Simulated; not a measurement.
# HfBrN: consecutive steps of a trajectory

Theory: DFT PBE+D3(BJ), scalar-relativistic, plane waves, PAW. Settings: plane waves to 420 eV, k-mesh 2×2×2 (shifted by 0.5, 0.5, 0.5 steps), Fermi–Dirac smearing 0.22 eV. The mesh is coarse. Spin–orbit coupling is left out, which can shift energies with elements as heavy as these. No spin polarisation.

18 atoms, starting at 1.10 times the perfect crystal's volume (space group R-3m, the cell as given, not relaxed at this level); Langevin thermostat at 2600 K (friction 0.005 fs⁻¹), fixed cell; 18 steps of 2 fs. The run is short and not equilibrated.

Positions in Å, velocities in 0.01 Å/fs, forces in eV/Å; dE is the potential energy from the first frame shown.

```xyz
18
Lattice="0.0000 -6.4447 0.0000 5.5813 -3.2224 0.0000 0.0000 -2.1482 10.3908" Properties=species:S:1:pos:R:3:v100:R:3:forces:R:3 pbc="T T T" time_fs=12.00 dE_eV=0.0000 T_K=1466
Hf    3.7388   -6.4525    6.5785    0.1282   -0.1330    0.4996    2.8782   -1.2735   -0.7033
Hf    1.8986   -3.2034    6.5063    0.2183    0.1911   -0.1524   -0.1988   -0.3732   -1.5145
Hf   -0.0092   -6.4306    6.5522   -0.0539    0.1638    0.1431    0.1722   -0.9506   -1.2407
Hf    3.7648   -8.5714    3.8438    0.3272    0.1158   -0.0775   -1.0095    0.2640    0.0500
Hf    1.8985   -5.4307    3.8958    0.3124   -0.3967    0.2897    0.0625    0.4940   -0.6146
Hf    5.5449   -5.3135    3.8808   -0.3865    0.4424    0.0669    0.4330   -1.4081   -0.7998
Br    3.6806   -4.2543    1.8578   -0.3073    0.4897    0.3612   -0.3094   -0.2020    0.2273
Br    1.7966   -7.4371    1.7403   -0.5572    0.5617   -0.4365    0.3421   -0.3412    0.9129
Br   -0.0222   -4.4395    1.8225   -0.1573   -1.3655   -0.0830   -0.0532    0.5100    0.2306
Br    3.7218   -4.3564    8.5816    0.0675   -0.4888    0.1470    0.0858    0.1201   -0.5468
Br    1.8410   -7.5392    8.5016   -0.1800   -0.2776   -0.4697   -0.2570   -0.0207   -0.1578
Br    5.5072   -7.5443    8.5549   -0.3460   -0.1723   -0.2926    0.6724   -0.1392   -0.4347
N     3.8309   -6.4285    4.2769    0.9762   -0.1461   -0.6071   -0.7135   -1.2147   -0.1745
N     1.7564   -3.3119    4.3130   -0.3477   -0.7337    0.2356    1.2807    0.1948    0.7033
N     5.4413   -9.6836    4.0954   -0.6226   -0.5324   -0.9613    1.7336    0.8939    2.7065
N     3.7452   -8.6174    6.2079   -0.2215   -0.5267    1.1231   -0.2015   -0.3536   -1.2001
N     2.1619   -5.5696    5.9931    0.5427   -1.2083   -0.6982   -5.3626    2.4046    0.2179
N     5.5911   -5.3930    5.9496    0.3509    0.5238   -0.4859    0.4449    1.3955    2.3380
18
Lattice="0.0000 -6.4447 0.0000 5.5813 -3.2224 0.0000 0.0000 -2.1482 10.3908" Properties=species:S:1:pos:R:3:v100:R:3:forces:R:3 pbc="T T T" time_fs=14.00 dE_eV=0.2527 T_K=1470
Hf    3.7414   -6.4552    6.5893    0.1317   -0.1421    0.5808    2.9141   -1.2265   -0.8122
Hf    1.9033   -3.1987    6.5029    0.2496    0.2771   -0.1895   -0.3269   -0.4393   -1.5476
Hf   -0.0100   -6.4277    6.5552   -0.0343    0.1205    0.1490    0.2184   -1.0736   -1.2619
Hf    3.7719   -8.5694    3.8425    0.3817    0.0863   -0.0510   -1.0775    0.2242   -0.0469
Hf    1.9050   -5.4384    3.9014    0.3365   -0.3716    0.2727    0.0073    0.5379   -0.8350
Hf    5.5370   -5.3045    3.8822   -0.4033    0.4516    0.0788    0.6936   -1.6476   -0.9612
Br    3.6745   -4.2445    1.8647   -0.3022    0.4919    0.3349   -0.3489   -0.2472    0.1731
Br    1.7859   -7.4262    1.7320   -0.5168    0.5210   -0.3977    0.3913   -0.3969    0.9403
Br   -0.0255   -4.4670    1.8202   -0.1757   -1.3820   -0.1414   -0.0535    0.5940    0.1900
Br    3.7236   -4.3664    8.5851    0.1103   -0.5124    0.2092    0.0649    0.1048   -0.5517
Br    1.8382   -7.5446    8.4934   -0.1035   -0.2586   -0.3462   -0.2604    0.0132   -0.0806
Br    5.5019   -7.5485    8.5486   -0.1754   -0.2558   -0.3399    0.7238   -0.1362   -0.3652
N     3.8509   -6.4333    4.2661    1.0075   -0.3408   -0.4618   -0.9364   -1.2773   -0.0194
N     1.7506   -3.3262    4.3180   -0.2269   -0.6991    0.2699    1.3050    0.2662    0.7146
N     5.4322   -9.6954    4.0802   -0.2879   -0.6229   -0.5427    1.7530    1.1982    2.8585
N     3.7393   -8.6276    6.2291   -0.3623   -0.4828    0.9881   -0.0944   -0.1918   -1.3573
N     2.1650   -5.5926    5.9771   -0.2319   -1.1016   -0.8828   -5.3224    2.3574    0.4142
N     5.5983   -5.3802    5.9420    0.3571    0.7532   -0.2627    0.3492    1.3405    2.5484
18
Lattice="0.0000 -6.4447 0.0000 5.5813 -3.2224 0.0000 0.0000 -2.1482 10.3908" Properties=species:S:1:pos:R:3:v100:R:3:forces:R:3 pbc="T T T" time_fs=16.00 dE_eV=0.3893 T_K=1304
Hf    3.7434   -6.4579    6.6009    0.0704   -0.1276    0.5778    2.6786   -1.0634   -1.0199
Hf    1.9076   -3.1928    6.4992    0.1724    0.3185   -0.1743   -0.5015   -0.5441   -1.5600
Hf   -0.0098   -6.4253    6.5579    0.0560    0.1248    0.1265    0.2634   -1.1637   -1.3120
Hf    3.7777   -8.5674    3.8403    0.1948    0.1135   -0.1737   -1.0615    0.1300   -0.1045
Hf    1.9122   -5.4458    3.9069    0.3769   -0.3653    0.2762   -0.0863    0.5740   -1.0450
Hf    5.5292   -5.2959    3.8833   -0.3754    0.4122    0.0255    0.9750   -1.8757   -1.0432
Br    3.6679   -4.2346    1.8716   -0.3592    0.4915    0.3491   -0.3703   -0.2917    0.1325
Br    1.7763   -7.4164    1.7254   -0.4414    0.4626   -0.2570    0.4374   -0.4549    0.9595
Br   -0.0281   -4.4935    1.8171   -0.0768   -1.2717   -0.1780   -0.0589    0.6713    0.1543
Br    3.7253   -4.3772    8.5893    0.0657   -0.5599    0.2058    0.0395    0.0883   -0.5578
Br    1.8366   -7.5491    8.4875   -0.0518   -0.1879   -0.2376   -0.2592    0.0496   -0.0070
Br    5.4988   -7.5554    8.5424   -0.1385   -0.4338   -0.2720    0.7468   -0.1207   -0.3018
N     3.8713   -6.4422    4.2567    1.0158   -0.5474   -0.4644   -1.1815   -1.2805    0.1592
N     1.7443   -3.3403    4.3239   -0.4043   -0.6992    0.3171    1.3123    0.3664    0.6942
N     5.4309   -9.7061    4.0728    0.1485   -0.4241   -0.1972    1.6443    1.5382    2.9390
N     3.7282   -8.6379    6.2458   -0.7337   -0.5340    0.6687    0.0987    0.0041   -1.4729
N     2.1540   -5.6115    5.9619   -0.8391   -0.8040   -0.6203   -4.9060    2.1236    0.7385
N     5.6048   -5.3655    5.9404    0.2882    0.7110    0.1084    0.2290    1.2495    2.6468
18
Lattice="0.0000 -6.4447 0.0000 5.5813 -3.2224 0.0000 0.0000 -2.1482 10.3908" Properties=species:S:1:pos:R:3:v100:R:3:forces:R:3 pbc="T T T" time_fs=18.00 dE_eV=0.4044 T_K=1247
Hf    3.7454   -6.4604    6.6115    0.1321   -0.1162    0.4838    2.2057   -0.8280   -1.3080
Hf    1.9115   -3.1862    6.4957    0.2163    0.3360   -0.1726   -0.7147   -0.6922   -1.5527
Hf   -0.0085   -6.4238    6.5604    0.0739    0.0232    0.1197    0.3029   -1.2032   -1.3868
Hf    3.7813   -8.5653    3.8369    0.1655    0.0986   -0.1589   -0.9920   -0.0260   -0.1176
Hf    1.9195   -5.4526    3.9125    0.3571   -0.3164    0.2832   -0.2274    0.6098   -1.2310
Hf    5.5212   -5.2874    3.8833   -0.4276    0.4375   -0.0244    1.2258   -2.0691   -1.0386
Br    3.6603   -4.2251    1.8788   -0.3984    0.4588    0.3698   -0.3715   -0.3383    0.1048
Br    1.7676   -7.4074    1.7204   -0.4284    0.4411   -0.2461    0.4742   -0.5151    0.9697
Br   -0.0310   -4.5179    1.8150   -0.2192   -1.1647   -0.0229   -0.0632    0.7477    0.1133
Br    3.7260   -4.3870    8.5941   -0.0027   -0.4233    0.2800    0.0170    0.0641   -0.5665
Br    1.8354   -7.5536    8.4841   -0.0724   -0.2647   -0.1102   -0.2487    0.0896    0.0562
Br    5.4969   -7.5645    8.5364   -0.0522   -0.4750   -0.3352    0.7373   -0.0888   -0.2489
N     3.8874   -6.4574    4.2490    0.5858   -0.9619   -0.2873   -1.3659   -1.1548    0.3618
N     1.7377   -3.3524    4.3316   -0.2573   -0.5071    0.4426    1.3029    0.4822    0.6186
N     5.4367   -9.7122    4.0719    0.4186   -0.1756    0.1074    1.4542    1.8110    2.9537
N     3.7140   -8.6488    6.2566   -0.6675   -0.5452    0.4054    0.3655    0.2426   -1.5362
N     2.1286   -5.6232    5.9498   -1.6481   -0.3867   -0.5565   -4.1522    1.7433    1.1672
N     5.6126   -5.3499    5.9425    0.4733    0.8346    0.1057    0.0501    1.1251    2.6409
18
Lattice="0.0000 -6.4447 0.0000 5.5813 -3.2224 0.0000 0.0000 -2.1482 10.3908" Properties=species:S:1:pos:R:3:v100:R:3:forces:R:3 pbc="T T T" time_fs=20.00 dE_eV=0.3382 T_K=1364
Hf    3.7481   -6.4621    6.6218    0.1340   -0.0507    0.5454    1.5990   -0.5897   -1.6303
Hf    1.9157   -3.1797    6.4927    0.2107    0.3127   -0.1359   -0.9554   -0.8547   -1.5177
Hf   -0.0074   -6.4233    6.5623    0.0381    0.0241    0.0675    0.3421   -1.1899   -1.4624
Hf    3.7847   -8.5640    3.8331    0.1723    0.0247   -0.2214   -0.9478   -0.2350   -0.0924
Hf    1.9266   -5.4588    3.9189    0.3493   -0.2974    0.3561   -0.3955    0.6412   -1.4418
Hf    5.5126   -5.2787    3.8822   -0.4242    0.4326   -0.0795    1.4020   -2.2545   -0.8948
Br    3.6523   -4.2167    1.8859   -0.4084    0.3848    0.3456   -0.3552   -0.3940    0.0906
Br    1.7592   -7.3986    1.7151   -0.4169    0.4356   -0.2855    0.4963   -0.5816    0.9777
Br   -0.0351   -4.5417    1.8150   -0.1872   -1.2118    0.0125   -0.0576    0.8371    0.0669
Br    3.7264   -4.3959    8.5988    0.0451   -0.4729    0.1856   -0.0108    0.0377   -0.5714
Br    1.8340   -7.5566    8.4821   -0.0657   -0.0348   -0.0859   -0.2186    0.1333    0.1109
Br    5.4967   -7.5733    8.5303    0.0283   -0.3968   -0.2700    0.7013   -0.0492   -0.2040
N     3.8965   -6.4819    4.2441    0.3150   -1.4622   -0.1944   -1.3783   -0.8076    0.5677
N     1.7356   -3.3608    4.3443    0.0448   -0.3232    0.8186    1.2284    0.6098    0.4583
N     5.4469   -9.7148    4.0759    0.5850   -0.0680    0.2960    1.2502    1.9578    2.9099
N     3.6994   -8.6600    6.2611   -0.7688   -0.5574    0.0448    0.6814    0.5160   -1.5316
N     2.0921   -5.6287    5.9361   -1.9339   -0.2016   -0.7748   -3.1907    1.2980    1.7317
N     5.6216   -5.3305    5.9528    0.4162    1.1005    0.9139   -0.1910    0.9252    2.4328
18
Lattice="0.0000 -6.4447 0.0000 5.5813 -3.2224 0.0000 0.0000 -2.1482 10.3908" Properties=species:S:1:pos:R:3:v100:R:3:forces:R:3 pbc="T T T" time_fs=22.00 dE_eV=0.2678 T_K=1427
Hf    3.7516   -6.4625    6.6314    0.2145    0.0081    0.4063    1.0229   -0.4252   -1.9196
Hf    1.9200   -3.1744    6.4900    0.2156    0.2186   -0.1273   -1.1937   -1.0014   -1.4678
Hf   -0.0068   -6.4236    6.5645    0.0250   -0.0549    0.1523    0.3581   -1.1215   -1.5362
Hf    3.7881   -8.5639    3.8280    0.1732   -0.0185   -0.2970   -0.9390   -0.4825   -0.0229
Hf    1.9338   -5.4643    3.9261    0.3693   -0.2561    0.3658   -0.5612    0.6706   -1.6722
Hf    5.5040   -5.2693    3.8797   -0.4402    0.5036   -0.1715    1.5467   -2.3940   -0.6338
Br    3.6445   -4.2089    1.8927   -0.3653    0.3890    0.3291   -0.3227   -0.4633    0.0789
Br    1.7512   -7.3892    1.7112   -0.3769    0.5045   -0.1026    0.5085   -0.6524    0.9824
Br   -0.0395   -4.5648    1.8140   -0.2539   -1.1020   -0.1042   -0.0453    0.9352    0.0223
Br    3.7276   -4.4059    8.6022    0.0777   -0.5270    0.1536   -0.0463    0.0217   -0.5650
Br    1.8323   -7.5576    8.4795   -0.1060   -0.0642   -0.1685   -0.1696    0.1727    0.1725
Br    5.4975   -7.5833    8.5239    0.0582   -0.6116   -0.3723    0.6502   -0.0005   -0.1593
N     3.9045   -6.5121    4.2437    0.4954   -1.5196    0.1693   -1.3153   -0.2860    0.7525
N     1.7412   -3.3670    4.3580    0.4972   -0.2889    0.5347    1.0766    0.7496    0.2563
N     5.4583   -9.7133    4.0848    0.5516    0.2190    0.5837    1.0650    1.9589    2.8087
N     3.6847   -8.6698    6.2595   -0.6835   -0.3966   -0.2002    1.0198    0.7831   -1.4614
N     2.0497   -5.6299    5.9220   -2.2408    0.0605   -0.5934   -2.2122    0.8875    2.3319
N     5.6319   -5.3077    5.9720    0.5938    1.1554    0.9712   -0.4422    0.6475    2.0324
18
Lattice="0.0000 -6.4447 0.0000 5.5813 -3.2224 0.0000 0.0000 -2.1482 10.3908" Properties=species:S:1:pos:R:3:v100:R:3:forces:R:3 pbc="T T T" time_fs=24.00 dE_eV=0.2265 T_K=1549
Hf    3.7564   -6.4622    6.6398    0.2621    0.0243    0.4348    0.5358   -0.3448   -2.1339
Hf    1.9245   -3.1699    6.4867    0.2279    0.2278   -0.2006   -1.4022   -1.1290   -1.3901
Hf   -0.0064   -6.4251    6.5676    0.0112   -0.0962    0.1631    0.3538   -1.0038   -1.5928
Hf    3.7916   -8.5642    3.8226    0.1787   -0.0126   -0.2401   -0.9497   -0.7803    0.0701
Hf    1.9413   -5.4692    3.9334    0.3857   -0.2375    0.3576   -0.7151    0.7032   -1.8129
Hf    5.4954   -5.2598    3.8761   -0.4166    0.4471   -0.1855    1.6967   -2.4319   -0.3473
Br    3.6381   -4.2012    1.8980   -0.2784    0.3848    0.2017   -0.2857   -0.5441    0.0726
Br    1.7427   -7.3796    1.7089   -0.4735    0.4570   -0.1271    0.5187   -0.7187    0.9874
Br   -0.0442   -4.5870    1.8112   -0.2112   -1.1138   -0.1803   -0.0247    1.0347   -0.0120
Br    3.7297   -4.4181    8.6054    0.1273   -0.6887    0.1683   -0.0828    0.0163   -0.5550
Br    1.8307   -7.5588    8.4767   -0.0465   -0.0622   -0.1113   -0.1033    0.2018    0.2383
Br    5.4995   -7.5958    8.5168    0.1374   -0.6305   -0.3384    0.5871    0.0630   -0.1092
N     3.9148   -6.5441    4.2463    0.5375   -1.6415    0.1019   -1.2840    0.3554    0.9329
N     1.7537   -3.3695    4.3705    0.7404    0.0528    0.6994    0.8970    0.8396    0.0254
N     5.4700   -9.7077    4.0984    0.6001    0.3303    0.7672    0.9062    1.8212    2.6453
N     3.6736   -8.6783    6.2522   -0.4019   -0.4363   -0.5146    1.3056    1.0359   -1.3389
N     2.0003   -5.6276    5.9147   -2.6296    0.1428   -0.1113   -1.2528    0.5629    2.7547
N     5.6451   -5.2859    5.9947    0.7097    1.0037    1.2693   -0.7007    0.3187    1.5655
```

Task: What is the next frame? The thermostat's random kicks make it one of many possible.

Result:
```xyz
18
Lattice="0.0000 -6.4447 0.0000 5.5813 -3.2224 0.0000 0.0000 -2.1482 10.3908" Properties=species:S:1:pos:R:3:v100:R:3:forces:R:3 pbc="T T T" time_fs=26.00 dE_eV=0.2214 T_K=1616
Hf    3.7625   -6.4621    6.6481    0.3412   -0.0172    0.3985    0.1790   -0.3323   -2.2398
Hf    1.9290   -3.1650    6.4828    0.2295    0.2644   -0.1930   -1.5253   -1.2057   -1.2716
Hf   -0.0056   -6.4270    6.5712    0.0701   -0.0921    0.1904    0.3147   -0.8490   -1.5931
Hf    3.7945   -8.5649    3.8178    0.1059   -0.0533   -0.2399   -0.9332   -1.1530    0.1764
Hf    1.9491   -5.4746    3.9401    0.3855   -0.2986    0.3180   -0.8575    0.7336   -1.7490
Hf    5.4879   -5.2514    3.8724   -0.3338    0.3921   -0.1807    1.8283   -2.3755   -0.0633
Br    3.6322   -4.1933    1.9024   -0.3138    0.3964    0.2432   -0.2514   -0.6357    0.0756
Br    1.7330   -7.3707    1.7062   -0.5007    0.4270   -0.1410    0.5334   -0.7792    0.9963
Br   -0.0489   -4.6098    1.8080   -0.2612   -1.1611   -0.1363    0.0086    1.1379   -0.0427
Br    3.7325   -4.4325    8.6092    0.1549   -0.7504    0.2149   -0.1195    0.0295   -0.5403
Br    1.8315   -7.5609    8.4739    0.1215   -0.1448   -0.1711   -0.0262    0.2142    0.3083
Br    5.5028   -7.6077    8.5096    0.1900   -0.5600   -0.3756    0.5219    0.1317   -0.0497
N     3.9255   -6.5780    4.2476    0.5297   -1.6947    0.0460   -1.2734    1.1170    1.1110
N     1.7711   -3.3658    4.3827    0.9897    0.3080    0.5028    0.7070    0.8353   -0.2208
N     5.4851   -9.7005    4.1145    0.8989    0.3773    0.8281    0.7399    1.6042    2.4253
N     3.6706   -8.6840    6.2390    0.1130   -0.1207   -0.7975    1.4392    1.2222   -1.1709
N     1.9478   -5.6245    5.9194   -2.5556    0.1561    0.5831   -0.3507    0.3955    2.7969
N     5.6579   -5.2639    6.0215    0.5527    1.1685    1.3738   -0.9349   -0.0908    1.0515
```

Cost: 1 run of about 15 core-minutes (earlier runs that led there not counted), on Arm Neoverse N1 (shared hosts).